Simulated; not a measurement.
## SnS under changes of volume

One of the cells (24.192 Å³/atom); the others are scaled copies at fixed shape and fractional positions:

```
Sn S
1.0
    11.20000    0.00000    0.00000
     0.00000    3.98700    0.00000
     0.00000    0.00000    4.33400
Sn S
4 4
Direct
  0.88060 0.75000 0.88020
  0.61940 0.25000 0.38020
  0.38060 0.75000 0.61980
  0.11940 0.25000 0.11980
  0.14920 0.75000 0.52070
  0.35080 0.25000 0.02070
  0.64920 0.75000 0.97930
  0.85080 0.25000 0.47930
```

* Program: an electronic-structure code
* Functional: revPBE
* Potentials or basis: built-in PAW
* Cutoff: 420 eV (not typed: the program's choice for these potentials)
* k mesh: 3 × 7 × 6
* Occupations: fermi-dirac, width 0.05 eV
* Spin: no spin polarisation

| volume (Å³/atom) | energy over the lowest point (meV/atom) | pressure (GPa) | gap on the mesh (eV) | largest force (eV/Å) |
| --- | --- | --- | --- | --- |
| 22.740 | 69.43 | 8.2 | 0.78 | 0.612 |
| 23.224 | 47.34 | 6.5 | 0.86 | 0.454 |
| 23.708 | 30.02 | 5.0 | 0.91 | 0.305 |
| 24.192 | 17.03 | 3.6 | 0.97 | 0.165 |
| 24.675 | 7.93 | 2.4 | 1.02 | 0.057 |
| 25.159 | ? | ? | ? | ? |
| 25.643 | 0.00 | 0.3 | 1.12 | 0.207 |

Task: What does the run at 25.159 Å³/atom give?

Result: Energy over the lowest point 2.37 meV/atom; pressure 1.3 GPa; gap on the mesh 1.07 eV; largest force 0.090 eV/Å.

Worked out: A Birch-Murnaghan fit of order 3 (a polynomial in V^(-2/3)) to the other rows has its minimum at 25.79 Å³/atom, just outside them, with B0 = V·E''(V) = 50 GPa and B' = 4.2 at fixed shape and positions, which overstates the stiffness. It gives 2.37 meV/atom at 25.159 Å³/atom, against the run's 2.37, and -dE/dV = 1.3 GPa, against 1.3. A parabola through the other rows of the gap, of slope 2.47 eV per unit of ln V there, gives 1.07 eV, against the run's 1.07.

Energies are extrapolated to zero smearing.

Caveats: odd divisions of the mesh miss points on the zone boundary, where band edges often lie, so the gap on the mesh can be too wide; spin-orbit coupling is left out, which moves the levels of the heavy elements; the PAW data sets come from PBE, with cores solved anew for the run's functional, which leaves a small shift of forces and pressure.

A mesh can miss the band edges.

Run times: 7 timed runs behind this (revPBE single point; inputs of 8 atoms) needed 11 to 16 s of wall time each (median 12 s), on 2 threads of Arm Neoverse V1. Launch command: `dft run input.yaml --threads 2 --pin off --max-ram 5120MiB --backend cpu --events-out ev --progress --plain --runs-dir out`. The hosts were shared, and the program was a development build.
